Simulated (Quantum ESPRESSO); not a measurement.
# Mg2Ge: dielectric tensor and Born charges under several settings

```
Ge Mg
1.0
     0.00000    3.18900    3.18900
     3.18900    0.00000    3.18900
     3.18900    3.18900    0.00000
Ge Mg
1 2
Direct
  0.00000 0.00000 0.00000
  0.75000 0.75000 0.75000
  0.25000 0.25000 0.25000
```

All runs used Quantum ESPRESSO 7.5; k mesh 4 × 4 × 4, shifted; given cell; no spin polarisation; cutoff 612 eV; occupations smeared at first, fixed for the response.

| level | potentials | pressure (GPa) | sum of the Born charges (e) |
| --- | --- | --- | --- |
| LDA | GBRV 1.5 LDA | ? | ? |
| PBE | GBRV 1.5 PBE | 0.9 | -0.26 |
| PBEsol | GBRV 1.5 PBEsol | -0.5 | -0.27 |
| WC | GBRV 1.5 PBE | -0.3 | -0.27 |
| BLYP | GBRV 1.5 PBE | 2.1 | -0.23 |
| AM05 | GBRV 1.5 PBE | -0.4 | -0.27 |

Task: What stands in the row left open?

Result: Pressure -2.4 GPa; sum of the Born charges -0.29 e.

Caveats: the potentials were made for another functional, which shifts forces and pressure (some runs).

For the row left open. Caveat: the mesh is thin for the dielectric tensor, Born charges and intensities, which usually come out too large; the Born charges break their sum rule by 0.29 e, a sign of too thin a mesh.

Time and hardware: 6 timed runs behind this (inputs of 3 atoms) needed 3.3 to 3.7 min of wall time each (median 3.6 min), on one thread of AMD EPYC 7R43 (Zen 3). The hosts were shared with other jobs, which can slow a run.
